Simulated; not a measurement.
# CaAlSiH: what symmetry allows forces and stress to be

```xyz
4
Lattice="4.1433 0.0000 0.0000 -2.0716 3.5882 0.0000 0.0000 0.0000 4.6982" Properties=species:S:1:pos:R:3 pbc="T T T"
Ca    0.0000    0.0000    4.6979
Al    2.0716    1.1961    2.1476
Si    0.0000    2.3921    2.6587
H     2.0716    1.3461    0.3936
```

These are results of DFT PBE, scalar-relativistic, plane waves, PAW, not measurements.

Settings: cutoff 420 eV, Γ-centred mesh 12×12×8 on the computed 4-atom cell, Gaussian smearing of 0.05 eV; no spin polarisation.

This distorted cell has space group Cm, with 2 operations.

Task: Without a calculation: in which directions can each atom feel a force?

Result: A force must be left unchanged by every operation that keeps its atom in place, so it lies in the space that those operations leave fixed. Atoms that the group maps onto each other feel forces of one size.
```csv
atom,site symmetry,operations at the site,equivalent to atom,allowed force (Cartesian)
Ca1,m,2,1,"in the plane normal to (1.00, 0.00, 0.00)"
Al2,m,2,2,"in the plane normal to (1.00, 0.00, 0.00)"
Si3,m,2,3,"in the plane normal to (1.00, 0.00, 0.00)"
H4,m,2,4,"in the plane normal to (1.00, 0.00, 0.00)"
```

That leaves 8 independent force components of 12, tied by 2 conditions that the forces sum to zero, so 6 remain. A relaxation in this cell that keeps the symmetry moves the atoms in these directions alone.

Task: And the stress tensor?

Result: It must be invariant under the point group, which leaves 4 independent components: xz, xy vanish.

Task: Do the computed values obey this?

Result: Yes. Forces (eV/Å):
```
Ca1  0.000  0.136 -0.016
Al2  0.000  0.080 -0.024
Si3  0.000  0.122  0.002
H4   0.000 -0.338  0.038
```

Stress (GPa, compression positive, xx yy zz yz xz xy): 0.37 -0.15 -0.05 0.43 0.00 0.00. The program imposes the same operations on density, forces and stress, so this confirms the analysis and is no independent test of the calculation.

The PBE single point behind this (4 atoms in its input) took 29 s of wall time on one thread (processor not recorded). The program was a development build.
